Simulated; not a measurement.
# In6Sb6CSO: reference runs

How does In6Sb6CSO come out in PBE? The cell is run as given.

All numbers are computed with an electronic-structure code; they aren't measurements. Logs are shortened: lines on timing, memory, paths and dates and some standing lists are left out, and cuts for length are marked.

## 1. The cell of the first run

The cell holds a slab with vacuum, 15 atoms: a = 9.162 Å, b = 6.478 Å, c = 22.581 Å, α = 90.00°, β = 90.00°, γ = 90.00°.

## 2. Single point, PBE

The input, input.yaml:

```yaml
crystal:
  lattice:
    - [9.1615582998, 0.0, 0.0]
    - [0.0, 6.4782, 0.0]
    - [0.0, 0.0, 22.5807791499]
  atoms:
    - { symbol: In, position: [0.25, 0.5, 0.354283612] }
    - { symbol: In, position: [0.75, 0.5, 0.354283612] }
    - { symbol: Sb, position: [0.5, 0.25, 0.354283612] }
    - { symbol: Sb, position: [0.0, 0.25, 0.354283612] }
    - { symbol: In, position: [0.5, 0.0, 0.4557145485] }
    - { symbol: In, position: [0.0, 0.0, 0.4557145485] }
    - { symbol: Sb, position: [0.75, 0.75, 0.4557145485] }
    - { symbol: Sb, position: [0.25, 0.75, 0.4557145485] }
    - { symbol: In, position: [0.75, 0.5, 0.5571454849] }
    - { symbol: In, position: [0.25, 0.5, 0.5571454849] }
    - { symbol: Sb, position: [0.0, 0.25, 0.5571454849] }
    - { symbol: Sb, position: [0.5, 0.25, 0.5571454849] }
    - { symbol: O, position: [0.5, 0.25, 0.6882304214] }
    - { symbol: C, position: [0.4123508336, 0.3953504745, 0.6882304214] }
    - { symbol: S, position: [0.2982180668, 0.5846010732, 0.6882304214] }
hamiltonian:
  xc: pbe
  pseudopotentials: { kind: paw }
kpoints:
  mp_grid: { grid: [3, 4, 1] }
scf:
  occupations: { method: fermi_dirac, width: 0.05 }
output:
  forces: true
  eigenvalues: true
efield:
  axis: 3
  dipole_correction: true
  ramp_width: 0.04
```

Potentials or basis: built-in PAW.

Command:

```console
$ dft run input.yaml --threads 4 --pin off --max-ram 11264MiB --backend cpu --events-out ev --progress --plain --runs-dir out
```

Log:

```text
Warning: RAYON_NUM_THREADS=4 ignored (pool sized by the plan → 4); use --threads N
Engine: dft, aarch64-unknown-linux-gnu
Pseudopotentials: kind: paw
Pseudopotential: In, paw, valence charge 13, recommended cutoff 420 eV (normal), In.paw
Pseudopotential: Sb, paw, valence charge 15, recommended cutoff 420 eV (normal), Sb.paw
Pseudopotential: O, paw, valence charge 6, recommended cutoff 420 eV (normal), O.paw
Pseudopotential: C, paw, valence charge 4, recommended cutoff 420 eV (normal), C.paw
Pseudopotential: S, paw, valence charge 6, recommended cutoff 420 eV (normal), S.paw
Functional definition: PBE
  parameter kappa = 0.804
  parameter beta = 0.06672455060314922
  exchange = pbe_x(kappa = kappa, mu = beta*pi^2/3)
  correlation = pbe_c(beta = beta)
Crystal: 15 atoms, lattice volume = 1340.178 Å³
Basis set: ecut = 420 eV, 26197 PW (Γ), exchange–correlation on 128×90×320 points (8 copies of the dense FFT grid, shifted against one another)
Bands: 111, of which v1, the nominal top of the filled ones, is band 92 counted from 1 (91 counted from 0)
Symmetry: 1 space group operations
Space group: P1 (ITA 1), of the structure as read, at distance tolerance 1.1e-4 Å
k-points: 7 of 12 (time reversal used)
Non-local potential: In, projectors of the file, l = 0: 2, l = 1: 2, l = 2: 2, l = 3: 2
Non-local potential: Sb, projectors of the file, l = 0: 2, l = 1: 2, l = 2: 2, l = 3: 2
Non-local potential: O, projectors of the file, l = 0: 2, l = 1: 2, l = 2: 1
Non-local potential: C, projectors of the file, l = 0: 2, l = 1: 2, l = 2: 1
Non-local potential: S, projectors of the file, l = 0: 2, l = 1: 2, l = 2: 2
PAW form: soft (Blöchl's): semilocal exchange-correlation on the pseudo side does not see the compensation charge
PAW one-centre angular grid: In, 590 points (default); XC on 64 Gauss nodes
PAW one-centre angular grid: Sb, 590 points (default); XC on 64 Gauss nodes
PAW one-centre angular grid: O, 110 points (default); XC on 64 Gauss nodes
PAW one-centre angular grid: C, 110 points (default); XC on 64 Gauss nodes
PAW one-centre angular grid: S, 110 points (default); XC on 64 Gauss nodes
Initial density: superposition of atomic densities (neutral atoms: chi_scale 0, normalization atom), corrected by the library's trained network
Initial wavefunctions: pseudopotential atomic-orbital guess
Functional: x = pbe(κ = 0.804, μ = 0.2195149727645171), c = pbe(β = 0.06672455060314922)
SCF iter   1: F=—  HF=-74209.470558 eV  |F-HF|=—  |Δ(HF+E_count)|=         —  Δρ=2.70e-3  dr2=5.67e-1  ethr=1.77e-3  p=-0.134 e·Å  D=-1.81e-2 V/Å  ΔV_dip=0.41 eV  dr2_dipole=2.35e-1  V_vac-E_F(+/−)=4.72/4.32 eV  ⟨swp⟩=6.9  Hψ=3298  notcnv=0  defer=27
efield: sawtooth ramp at fractional position 0.0013 (placed from the atoms, in the widest stretch of the axis that holds none; the zero of the levels goes with the place), width 0.0400; the density the first Hamiltonian is built on has a dipole p = -0.134 e·Å; the dipole correction subtracts the counter field D = -1.81e-2 V/Å, which shifts the + side's vacuum level by +0.41 eV against the − side's; the planar-averaged density in the ramp window peaks in size at 5.6e-6 e/Å³
preconditioner: auto → LDOS  [metal: Δε(μ)=0.035 eV  Ē_g=12.281 eV  σ=0.050 eV  W_gap=0.17  n_scr=162 (ndim 8)  ℏωp=11.2 eV  f_vac=0.606  D(μ)=10.37/eV (n_scr^D=32)  β→1.0]
SCF iter   2: F=—  HF=-74209.340960 eV  |F-HF|=—  |Δ(HF+E_count)|=   1.30e-1  Δρ=1.75e-3  dr2=5.67e-2  ethr=3.08e-4  p=0.083 e·Å  D=1.13e-2 V/Å  ΔV_dip=-0.25 eV  dr2_dipole=9.59e-3  V_vac-E_F(+/−)=4.15/4.40 eV  ⟨swp⟩=3.0  Hψ=1208  notcnv=0  defer=72
SCF iter   3: F=—  HF=-74209.346818 eV  |F-HF|=—  |Δ(HF+E_count)|=   5.86e-3  Δρ=1.43e-3  dr2=5.14e-2  ethr=3.08e-5  p=0.136 e·Å  D=1.83e-2 V/Å  ΔV_dip=-0.41 eV  dr2_dipole=1.35e-3  V_vac-E_F(+/−)=4.02/4.43 eV  ⟨swp⟩=3.3  Hψ=1621  notcnv=0  defer=39
SCF iter   4: F=—  HF=-74209.337438 eV  |F-HF|=—  |Δ(HF+E_count)|=   9.38e-3  Δρ=4.30e-4  dr2=5.30e-3  ethr=2.80e-5  p=0.145 e·Å  D=1.96e-2 V/Å  ΔV_dip=-0.44 eV  dr2_dipole=1.40e-7  V_vac-E_F(+/−)=4.00/4.45 eV  ⟨swp⟩=2.4  Hψ=1264  notcnv=0  defer=39
SCF iter   5: F=—  HF=-74209.337591 eV  |F-HF|=—  |Δ(HF+E_count)|=   1.53e-4  Δρ=1.69e-4  dr2=8.75e-4  ethr=2.88e-6  p=0.152 e·Å  D=2.05e-2 V/Å  ΔV_dip=-0.46 eV  dr2_dipole=4.46e-5  V_vac-E_F(+/−)=3.99/4.45 eV  ⟨swp⟩=2.1  Hψ=1104  notcnv=0  defer=39
SCF iter   6: F=—  HF=-74209.337724 eV  |F-HF|=—  |Δ(HF+E_count)|=   1.33e-4  Δρ=7.98e-5  dr2=2.27e-4  ethr=4.76e-7  p=0.151 e·Å  D=2.04e-2 V/Å  ΔV_dip=-0.46 eV  dr2_dipole=1.31e-6  V_vac-E_F(+/−)=3.99/4.45 eV  ⟨swp⟩=2.0  Hψ=1169  notcnv=0  defer=39
SCF iter   7: F=—  HF=-74209.337768 eV  |F-HF|=—  |Δ(HF+E_count)|=   4.49e-5  Δρ=3.06e-5  dr2=3.29e-5  ethr=1.24e-7  p=0.152 e·Å  D=2.06e-2 V/Å  ΔV_dip=-0.46 eV  dr2_dipole=1.11e-7  V_vac-E_F(+/−)=3.99/4.45 eV  ⟨swp⟩=2.0  Hψ=1174  notcnv=0  defer=39
SCF iter   8: F=—  HF=-74209.337813 eV  |F-HF|=—  |Δ(HF+E_count)|=   4.46e-5  Δρ=1.11e-5  dr2=5.75e-6  ethr=1.79e-8  p=0.153 e·Å  D=2.07e-2 V/Å  ΔV_dip=-0.47 eV  dr2_dipole=9.57e-7  V_vac-E_F(+/−)=3.99/4.46 eV  ⟨swp⟩=2.0  Hψ=982  notcnv=0  defer=39
SCF iter   9: F=—  HF=-74209.337818 eV  |F-HF|=—  |Δ(HF+E_count)|=   4.83e-6  Δρ=5.19e-6  dr2=1.12e-6  ethr=3.12e-9  p=0.153 e·Å  D=2.07e-2 V/Å  ΔV_dip=-0.47 eV  dr2_dipole=5.44e-8  V_vac-E_F(+/−)=3.99/4.46 eV  ⟨swp⟩=2.0  Hψ=945  notcnv=0  defer=39
SCF iter  10: F=—  HF=-74209.337818 eV  |F-HF|=—  |Δ(HF+E_count)|=   1.45e-7  Δρ=2.43e-6  dr2=2.65e-7  ethr=6.11e-10  p=0.153 e·Å  D=2.07e-2 V/Å  ΔV_dip=-0.47 eV  dr2_dipole=1.97e-8  V_vac-E_F(+/−)=3.99/4.46 eV  ⟨swp⟩=2.0  Hψ=935  notcnv=0  defer=39
SCF iter  11: F=-74209.337819 eV  HF=-74209.337819 eV  |F-HF|=1.00e-7  |Δ(HF+E_count)|=   9.45e-7  Δρ=1.15e-6  dr2=5.25e-8  ethr=5.43e-11  p=0.153 e·Å  D=2.07e-2 V/Å  ΔV_dip=-0.47 eV  dr2_dipole=8.03e-10  V_vac-E_F(+/−)=3.99/4.46 eV  ⟨swp⟩=16.9  Hψ=3903  notcnv=0
SCF 1 converged in 11 iterations: F = -74209.337819 eV  dr2 = 5.25e-8
SCF converged after 11 iterations
Free energy (F): -74209.337819 eV
Harris-Foulkes:  -74209.337819 eV  (|F-HF|=1.00e-7)
Internal energy: -74209.237200 eV  (E = F + TS)
E sigma→0 (E₀):  -74209.287510 eV
Entropy (-TS):   -0.100618 eV (-6.708 meV/atom)
Fermi energy:    -0.369760 eV
Dipole field:    D = 0.020684 V/Å  (p = 0.153189 e·Å, saw-weighted, corrected)
Work function:   Φ+ = 3.9878 eV   Φ− = 4.4549 eV
Levels:          The Fermi level and band energies are counted from a zero that moves with the ramp; work functions are not
--- Per-component energies (eV) ---
  E_band       = -3006.335678
  E_kinetic    = 3055.433911
  E_local      = -102928.733455  (includes V_loc(G=0)·N_el)
  E_nonlocal   = 4479.270013
  E_hartree    = 49307.157704
  E_xc         = -2332.704118
  E_vxc        = -1401.541350  (∫ρ·V_xc dr)
  E_paw        = -53234.782249  (= ΣΔE_a)
  E_vpaw       = -4828.963926  (= ΣTr[D̂ρ^β])
  E_aug_tail   = 0.002498  (compensation charges beyond the density's cutoff)
  E_efield     = 0.001584  (sawtooth field / dipole correction)
  E_vefield    = 3.898178  (∫n·V_field dr)
  E_ewald      = 27445.116912
  E_smearing   = -0.100618  (= −TS)
  E_closure    = 0.000000  (closes the sum)
  Σ components = -74209.337819   (vs F -74209.337819, Δ=0.00e0)
--- Forces (eV/Å), atoms counted from 1 ---
  atom   1  In    -0.01894532    -0.54329584     0.22387363
  atom   2  In     0.02085527    -0.52097743     0.23596565
  atom   3  Sb     0.01469503     0.05765114    -1.08918015
  atom   4  Sb     0.01283576     0.03580043    -1.13982681
  atom   5  In     0.02646579     0.42178783     0.03017819
  atom   6  In    -0.01462979     0.44839274     0.02368091
  atom   7  Sb    -0.01900052     0.49535372     0.01190542
  atom   8  Sb     0.03185464     0.55753352     0.02281434
  atom   9  In     0.06355258    -0.46152990    -0.24831045
  atom  10  In    -0.06881028    -0.50933897    -0.37949423
  atom  11  Sb    -0.03576152    -0.01234859     1.12087661
  atom  12  Sb     0.10178413    -0.21727497     0.19298160
  atom  13  O     -3.54792791     4.17229393     0.27618153
  atom  14  C      2.35170512    -2.67440724     0.69626542
  atom  15  S      1.08133260    -1.24963404     0.02205408
  max |Σ_I F_I| component: 3.43e-5 eV/Å
--- Band table (eV; the first three rows and the last of 7) ---
  k-point 0: bands = ["-29.1193", "-29.1107", "-29.0998", "-29.0871", "-29.0857", "-29.0785", "-29.0757", "-29.0665", "-29.0572", "-29.0435", "-28.6997", "-28.6920", "-28.6722", "-28.6702", "-28.6628", "-28.6607", "-28.6430", "-28.6412", "-28.6392", "-28.6186", "-28.6093", "-28.6042", "-28.5808", "-28.5758", "-28.5644", "-28.5616", "-28.5572", "-28.5398", "-28.5347", "-28.5193", "-24.0832", "-17.0951", "-15.0998", "-15.0657", "-15.0534", "-15.0419", "-15.0158", "-15.0036", "-14.9967", "-14.9951", "-14.9912", "-14.9813", "-14.9779", "-14.9712", "-14.9642", "-14.9557", "-14.9386", "-14.9185", "-14.9126", "-14.9063", "-14.9014", "-14.8989", "-14.8926", "-14.8887", "-14.8883", "-14.8826", "-14.8717", "-14.8635", "-14.8480", "-14.8354", "-14.8216", "-14.8071", "-10.6149", "-10.2086", "-9.5723", "-9.4936", "-9.1918", "-8.9969", "-8.7321", "-8.2737", "-7.6652", "-7.6288", "-5.9815", "-5.9103", "-5.5301", "-5.4088", "-4.8375", "-4.2335", "-4.2041", "-2.8096", "-2.7950", "-2.7230", "-2.5746", "-2.2720", "-2.1811", "-2.1737", "-1.8525", "-1.2382", "-1.1713", "-0.7927", "-0.5120", "-0.4022", "-0.2654", "-0.1129", "0.4307", "0.8626", "0.9050", "1.3014", "1.3460", "1.7563", "1.9068", "2.0484", "2.1454", "2.2159", "2.2756", "2.3843", "3.0182", "3.1486", "3.4016", "3.6357", "3.6656"]
  k-point 1: bands = ["-29.1193", "-29.1107", "-29.0998", "-29.0871", "-29.0857", "-29.0785", "-29.0757", "-29.0665", "-29.0572", "-29.0435", "-28.6997", "-28.6920", "-28.6722", "-28.6702", "-28.6628", "-28.6607", "-28.6430", "-28.6412", "-28.6392", "-28.6186", "-28.6093", "-28.6042", "-28.5808", "-28.5758", "-28.5644", "-28.5616", "-28.5572", "-28.5398", "-28.5347", "-28.5193", "-24.0832", "-17.0954", "-15.0982", "-15.0657", "-15.0529", "-15.0393", "-15.0140", "-15.0026", "-14.9983", "-14.9947", "-14.9911", "-14.9811", "-14.9776", "-14.9712", "-14.9643", "-14.9556", "-14.9396", "-14.9191", "-14.9149", "-14.9050", "-14.9028", "-14.9001", "-14.8942", "-14.8909", "-14.8892", "-14.8832", "-14.8718", "-14.8646", "-14.8476", "-14.8349", "-14.8214", "-14.8068", "-10.4577", "-10.2024", "-9.5417", "-9.4854", "-9.3178", "-9.1385", "-8.7235", "-8.2809", "-7.6753", "-7.6363", "-5.9266", "-5.7057", "-5.5925", "-5.4933", "-5.0984", "-4.3401", "-4.2064", "-3.1765", "-2.5408", "-2.5131", "-2.4746", "-2.3745", "-2.2335", "-2.0040", "-1.5414", "-1.2131", "-1.1496", "-0.8419", "-0.6593", "-0.4178", "-0.3589", "0.1658", "0.4959", "0.6121", "0.8728", "1.1186", "1.3960", "1.6951", "1.8926", "2.0296", "2.2007", "2.4308", "2.5276", "2.7454", "3.0578", "3.5017", "3.5650", "3.8753", "4.1286"]
  k-point 2: bands = ["-29.1193", "-29.1107", "-29.0998", "-29.0871", "-29.0857", "-29.0785", "-29.0757", "-29.0665", "-29.0572", "-29.0435", "-28.6997", "-28.6920", "-28.6722", "-28.6702", "-28.6628", "-28.6607", "-28.6430", "-28.6412", "-28.6392", "-28.6186", "-28.6093", "-28.6042", "-28.5808", "-28.5758", "-28.5644", "-28.5616", "-28.5572", "-28.5398", "-28.5347", "-28.5193", "-24.0831", "-17.0957", "-15.0965", "-15.0658", "-15.0524", "-15.0363", "-15.0117", "-15.0015", "-15.0003", "-14.9944", "-14.9908", "-14.9809", "-14.9772", "-14.9712", "-14.9646", "-14.9555", "-14.9409", "-14.9211", "-14.9155", "-14.9062", "-14.9021", "-14.9004", "-14.8963", "-14.8936", "-14.8900", "-14.8835", "-14.8719", "-14.8656", "-14.8472", "-14.8343", "-14.8212", "-14.8066", "-10.2076", "-10.1308", "-9.8055", "-9.5094", "-9.4209", "-9.1107", "-8.7108", "-8.2885", "-7.6799", "-7.6426", "-5.9109", "-5.8586", "-5.7229", "-5.3299", "-4.8670", "-4.5105", "-4.1770", "-3.7972", "-2.7214", "-2.5479", "-2.3447", "-2.1250", "-1.6368", "-1.6231", "-1.3670", "-1.2660", "-1.1221", "-1.0560", "-0.6910", "-0.5827", "-0.3341", "-0.1924", "0.1801", "0.6041", "0.8469", "1.1214", "1.6025", "1.8517", "2.0296", "2.0708", "2.6209", "2.8331", "2.8896", "3.2385", "3.5628", "3.7093", "3.8302", "3.9034", "3.9779"]
  k-point 6: bands = ["-29.1193", "-29.1107", "-29.0998", "-29.0871", "-29.0857", "-29.0785", "-29.0757", "-29.0665", "-29.0572", "-29.0435", "-28.6997", "-28.6920", "-28.6722", "-28.6702", "-28.6628", "-28.6607", "-28.6430", "-28.6412", "-28.6392", "-28.6186", "-28.6093", "-28.6042", "-28.5808", "-28.5758", "-28.5644", "-28.5616", "-28.5572", "-28.5398", "-28.5347", "-28.5193", "-24.0832", "-17.0954", "-15.0980", "-15.0650", "-15.0519", "-15.0383", "-15.0141", "-14.9994", "-14.9978", "-14.9929", "-14.9905", "-14.9848", "-14.9753", "-14.9729", "-14.9647", "-14.9620", "-14.9337", "-14.9220", "-14.9120", "-14.9034", "-14.9012", "-14.8980", "-14.8959", "-14.8909", "-14.8894", "-14.8847", "-14.8745", "-14.8682", "-14.8470", "-14.8359", "-14.8200", "-14.8085", "-10.3080", "-10.1994", "-9.8913", "-9.3680", "-9.2133", "-9.0934", "-8.9331", "-8.2826", "-7.6700", "-7.6365", "-5.8301", "-5.6473", "-5.5414", "-5.1751", "-4.7852", "-4.2781", "-4.2023", "-3.5305", "-2.9888", "-2.7633", "-2.6509", "-2.4252", "-1.9959", "-1.8947", "-1.7884", "-1.7195", "-1.2786", "-1.0714", "-0.5538", "-0.4646", "-0.3075", "0.0421", "0.5683", "0.7364", "0.8776", "1.2649", "1.9763", "2.1096", "2.2603", "2.5017", "2.7001", "2.7287", "2.8008", "3.0528", "3.3470", "3.4956", "3.5373", "3.7133", "3.8346"]
```

Run time: 35 s. Hardware: 4 threads of Arm Neoverse V1, shared host; peak memory 3.1 GiB.

What came out:

- Free energy: -74209.3378 eV
- Largest force: 5.484 eV/Å
- Work function of the upper face: 3.99 eV
- Work function of the lower face: 4.45 eV
- Dipole across the slab: 0.153 e·Å

Forces in eV/Å, atoms in the order of the input:
```
In  -0.019 -0.543  0.224
In   0.021 -0.521  0.236
Sb   0.015  0.058 -1.089
Sb   0.013  0.036 -1.140
In   0.026  0.422  0.030
In  -0.015  0.448  0.024
Sb  -0.019  0.495  0.012
Sb   0.032  0.558  0.023
In   0.064 -0.462 -0.248
In  -0.069 -0.509 -0.379
Sb  -0.036 -0.012  1.121
Sb   0.102 -0.217  0.193
O   -3.548  4.172  0.276
C    2.352 -2.674  0.696
S    1.081 -1.250  0.022
```
